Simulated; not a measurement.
**Ta4N5: what a set of calculations says**

Plane-wave DFT with scalar-relativistic PAW potentials. The crystal relaxes under PBE to I4/m with a = 6.892 Å, c = 4.287 Å, 11.31 Å³/atom. No spin polarisation. Whether it is the stable form of this composition wasn't checked.

Space group I4/m (No. 87). a = 6.892 Å, b = 6.892 Å, c = 4.287 Å, α = 90.00°, β = 90.00°, γ = 90.00°
```csv
atom,site,symmetry,x,y,z
Ta,8h,m..,0.1050,0.7163,0.5000
N,2b,4/m..,0.0000,0.0000,0.5000
N,8h,m..,0.8071,0.5919,0.5000
```

Each line comes from a run of its own, at the level named and at that level's relaxed cell.

- Compression. PBEsol: B0 = 309 GPa, B' = 4.2.
- Elasticity. PBEsol: B = 311, G = 185, E = 462 GPa, ν = 0.25 (Hill).
- Under pressure. PBEsol: at 25 GPa the volume is 93.3 % of its rest value, relaxed within the start's symmetry (group found there: I4/m).

All values are for 0 K without zero-point motion.

Spin–orbit coupling is left out, which can shift energies with elements as heavy as these.

Run times: 15 of the runs behind this (inputs of 9 atoms) needed 69 s to 19 min of wall time each (median 1.7 min), on 2 to 4 threads of Arm Neoverse V2 or Intel Xeon Platinum 8259CL (Skylake/Cascade Lake). The hosts were shared with other jobs. The program was a development build.
